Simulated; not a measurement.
# Relaxing MgSc

Computed with DFT PBEsol, scalar-relativistic, plane waves, PAW. (420 eV cutoff, 12×12×12 k-mesh, Gaussian smearing of 0.10 eV, no spin polarisation)

What was changed: biaxial strain in the a-b plane, c and atoms relaxed: -1.0 %.

Input:

```yaml
crystal:
  lattice:
    - [3.5274911661, 0.0, 0.0]
    - [0.0, 3.5274911661, 0.0]
    - [0.0, 0.0, 3.5845011243]
  atoms:
    - { symbol: Mg, position: [0.0, 0.0, 0.0] }
    - { symbol: Sc, position: [0.5, 0.5, 0.5] }
basis:
  ecutwfc: 420
kpoints:
  mp_grid: { grid: [12, 12, 12] }
hamiltonian:
  xc: pbesol
scf:
  occupations: { method: gaussian, width: 0.1 }
output:
  forces: true
  stress: true
  eigenvalues: true
relax:
  adjacent_minimum: "off"
  f_tol: 0.008
  max_steps: 40
  cell: { stress_tol: 0.05, fix: [a, b, gamma] }
```

F is the free energy. Steps run on the plane waves of an earlier cell, but the last one, and at times one on the way, on a freshly chosen basis, so a repeated geometry can differ a little in energy. The held parts of the cell keep their stress, so P needn't end at zero.

Steps:

| step | F − F(1) (eV) | largest force component (eV/Å) | V (Å³/atom) | P (GPa) |
| --- | --- | --- | --- | --- |
| 1 | 0.0000 | 0.000 | 22.301 | 0.74 |
| 2 | -0.0006 | 0.000 | 22.432 | 0.43 |
| 3 | -0.0006 | 0.000 | 22.493 | 0.29 |
| 4 | -0.0007 | 0.000 | 22.493 | 0.29 |

Relaxed structure:

```
CELL_PARAMETERS angstrom
3.52749 0.00000 0.00000
0.00000 3.52749 0.00000
0.00000 0.00000 3.61531
ATOMIC_POSITIONS crystal
Mg 0.00000 0.00000 0.00000
Sc 0.50000 0.50000 0.50000
```

Symmetry: P4/mmm, No. 123, tetragonal system. Conventional cell: a = 3.527 Å, b = 3.527 Å, c = 3.615 Å, α = 90.00°, β = 90.00°, γ = 90.00°. Mg (site symmetry 4/mmm) has 8 Sc at 3.08 Å and 6 Mg at 3.53 to 3.62 Å as nearest neighbours. Around Sc (site symmetry 4/mmm) lie 8 Mg at 3.08 Å and 6 Sc at 3.53 to 3.62 Å.

The run converged. The run took roughly 40 core-seconds.